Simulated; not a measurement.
Space group R3m:H (No. 160). a = 4.599 Å, b = 4.599 Å, c = 22.485 Å, α = 90.00°, β = 90.00°, γ = 120.00°
```
atom site symmetry x y z
  Cd    3a        3m  0.0000  0.0000  0.0003
  Hg    3a        3m  0.3333  0.6667  0.1667
  Te    3a        3m  0.6667  0.3333  0.2084
  Te    3a        3m  0.3333  0.6667  0.0413
```

Equation of state of this CdHgTe$_{2}$ structure (not necessarily the ground state), with shape and atoms relaxed at each volume where symmetry leaves them free. It has no gap at any of these volumes. Theory: DFT PBEsol, scalar-relativistic, plane waves, PAW.

Settings: cutoff 420 eV, Γ-centred mesh 12×12×12 on the computed 4-atom cell, Gaussian smearing of 0.10 eV; no spin polarisation.

```csv
V (Å³/atom),E − E(largest V) (meV/atom),P (GPa)
32.263,3.87,3.00
33.292,-10.02,1.37
34.322,-14.29,0.00
35.352,-10.51,-1.14
36.381,0.00,-2.10
```

Fit a third-order Birch–Murnaghan equation to E(V).

V0 = 34.32 Å³/atom, B0 = 42 GPa, B0' = 5.0.

Spin-orbit coupling is left out, which matters for the bands of heavy elements.

Wall times with 4 atoms in the input, where recorded: PBEsol fixed-volume relaxation (4 runs), 1.8 to 3.2 min each on one thread of Intel Xeon 6975P-C (Granite Rapids); PBEsol cell relaxation, 10 min on one thread of Arm Neoverse V2. This isn't a like-for-like benchmark. The hosts were shared with other jobs. The program was a development build.
